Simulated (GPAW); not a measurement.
Runs of GPAW 26.7.0 on MoSe2. Symmetry: P6_3/mmc, No. 194, hexagonal system. The conventional cell has a = 3.288 Å, b = 3.288 Å, c = 12.900 Å, α = 90.00°, β = 90.00°, γ = 120.00°. Mo (site symmetry -6m2) has 6 Se at 2.49 Å as nearest neighbours. Around Se (site symmetry 3m) lie 3 Mo at 2.49 Å. 

```tsv
task	level	potentials or basis	cell	cutoff (eV)	optimizer	fmax	max steps	eigensolver	target pressure	grid spacing	gap on the mesh (eV)	pressure (GPa)	relaxed volume (Å³/atom)	largest force (eV/Å)
relaxation of cell and atoms	SOGGA	PAW data sets generated in the run's folder for this functional, pw	relaxed	600	LBFGS	0.01 eV/Å	40	-	-	-	(b)	0.0	20.02	0.01
relaxation of cell and atoms	BLYP+D4	PAW data sets generated in the run's folder for this functional, pw	relaxed to -1 GPa	600	LBFGS	0.02 eV/Å	60	davidson	-1 GPa	-	0.78	-1.1	-	-
relaxation of cell and atoms	BLYP+D3(BJ)	PAW data sets generated in the run's folder for this functional, pw	relaxed	600	BFGS	0.02 eV/Å	40	davidson	-	-	0.67	0.1	19.69	0.01
band structure	PBE	GPAW PAW data sets (gpaw-data 1.2.1), fd	as given	-	-	-	-	-	-	0.16 Å	(a)	-	-	1.10
```

Alike in all rows: no spin polarisation; k mesh 6 × 6 × 2; smearing fermi-dirac 0.05 eV.

Task: Fill in the values left out.

Result: (a) 0.87; (b) 0.86.

Caveats: the real-space grid changes only in steps as the cell moves (some runs); the real-space grid adds noise to forces (some runs); the cell's inner coordinates are idealised or old, which leaves forces on the atoms (some runs); this functional lacks dispersion, which binds the layers, so the pressure and a relaxed spacing across them are unreliable (some runs).

A k mesh can miss the band edges, and the runs leave out spin-orbit coupling on Mo, Se.

Wall times with 6 atoms in the input: BLYP+D3(BJ) cell relaxation, 3.8 min; SOGGA cell relaxation, 4.6 min; BLYP+D4 cell relaxation, 8.3 min; PBE band structure, 14 min. They ran on one thread of Intel Xeon 6975P-C (Granite Rapids) or Intel Xeon Platinum 8488C (Sapphire Rapids). Each time covers all that its run computed. The hosts were shared with other jobs, which can slow a run.
